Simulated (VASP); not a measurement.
NbC, 2 atoms in the cell. The structure is trigonal, space group R-3m (No. 166). The conventional cell has a = 3.189 Å, b = 3.189 Å, c = 7.583 Å, α = 90.00°, β = 90.00°, γ = 120.00°. Nb (site symmetry -3m) is surrounded by 6 C at 2.23 Å. Around C (site symmetry -3m) lie 6 Nb at 2.23 Å.  The cell isn't the ideal one: strained and moved within a subgroup.

- Program: VASP 6.6.1
- Task: single point
- Functional: PBE
- Potentials or basis: VASP PAW PBE potentials, release 64 (Nb_sv, C)
- Cutoff: 520 eV
- k mesh: 15 × 15 × 14
- Occupations: gaussian, width 0.1 eV
- Spin: no spin polarisation
- Dipole correction: no
- Further INCAR settings: ALGO = Fast; EDIFF = 1e-06; NBANDS = 16; ISYM = 0

Potentials or basis: VASP PAW PBE potentials, release 64 (Nb_sv, C).

Run with:

```sh
$ cat potpaw_PBE.64/Nb_sv/POTCAR potpaw_PBE.64/C/POTCAR > POTCAR
$ mpirun -np 1 vasp_std > vasp.out
```

Hardware: 1 thread of Intel(R) Xeon(R) Platinum 8488C (Sapphire Rapids), with other jobs on the host.

Task: How long does it take, and how much memory?

Result: Run time: 6.7 min on 1 thread of Intel(R) Xeon(R) Platinum 8488C (Sapphire Rapids), with other jobs on the host, peak memory 0.61 GiB. Counts: scf iterations 21, k points 1576.
